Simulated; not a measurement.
Single points with r2SCAN, PAW, spin-restricted, at the geometries given.

**Question.** Rank them by the largest force on an atom, smallest first.
A.
Se2ClO (500 eV, 10×10×10 mesh on the cell that ran, as a rule the primitive one, fermi-dirac 0.1 eV)
Space group R-3m:H (No. 166). a = 3.797 Å, b = 3.797 Å, c = 20.749 Å, α = 90.00°, β = 90.00°, γ = 120.00°
```json
{"atom": "Cl", "site": "3b", "symmetry": "-3m", "x": "0.6667", "y": "0.3333", "z": "0.8333"}
{"atom": "O", "site": "3a", "symmetry": "-3m", "x": "0.0000", "y": "0.0000", "z": "0.0000"}
{"atom": "Se", "site": "6c", "symmetry": "3m", "x": "0.3333", "y": "0.6667", "z": "0.9323"}
```
B.
La (500 eV, 5×5×3 mesh on the cell that ran, as a rule the primitive one, methfessel-paxton 0.0559 eV)
```cif
data_structure
_symmetry_space_group_name_H-M 'P 1'
_symmetry_Int_Tables_number 1
_cell_length_a 3.8603
_cell_length_b 3.8396
_cell_length_c 6.4308
_cell_angle_alpha 90.796
_cell_angle_beta 91.390
_cell_angle_gamma 61.637
_cell_volume 83.85
loop_
_atom_site_label
_atom_site_type_symbol
_atom_site_fract_x
_atom_site_fract_y
_atom_site_fract_z
_atom_site_occupancy
La1 La 0.33546 0.30923 0.23983 1
La2 La 0.67582 0.67854 0.74377 1
```
C.
YSi2Os2 (500 eV, 7×7×7 mesh on the cell that ran, as a rule the primitive one, methfessel-paxton 0.0772 eV)
Space group I4/mmm (No. 139). a = 4.201 Å, b = 4.201 Å, c = 9.844 Å, α = 90.00°, β = 90.00°, γ = 90.00°
```csv
atom,site,symmetry,x,y,z
Y,2a,4/mmm,0.0000,0.0000,0.0000
Os,4d,-4m2,0.5000,0.0000,0.7500
Si,4e,4mm,0.5000,0.5000,0.8750
```

**Answer.** B (0.04 eV/Å), A (0.63 eV/Å), C (1.10 eV/Å).

Origins: La, a known structure type with other elements, at an estimated volume; Se2ClO, a known structure type with other elements, at an estimated volume; YSi2Os2, a database entry at a rescaled volume. Caveats for one or more cells: many states at the Fermi level without spin polarisation, so a magnetic state may lie lower; the k mesh is coarse if the cell is a metal.

Run times: 3 timed runs behind this (inputs of 2 to 5 atoms) needed 26 to 77 s of wall time each, on one thread (processor not recorded). The program was a development build.
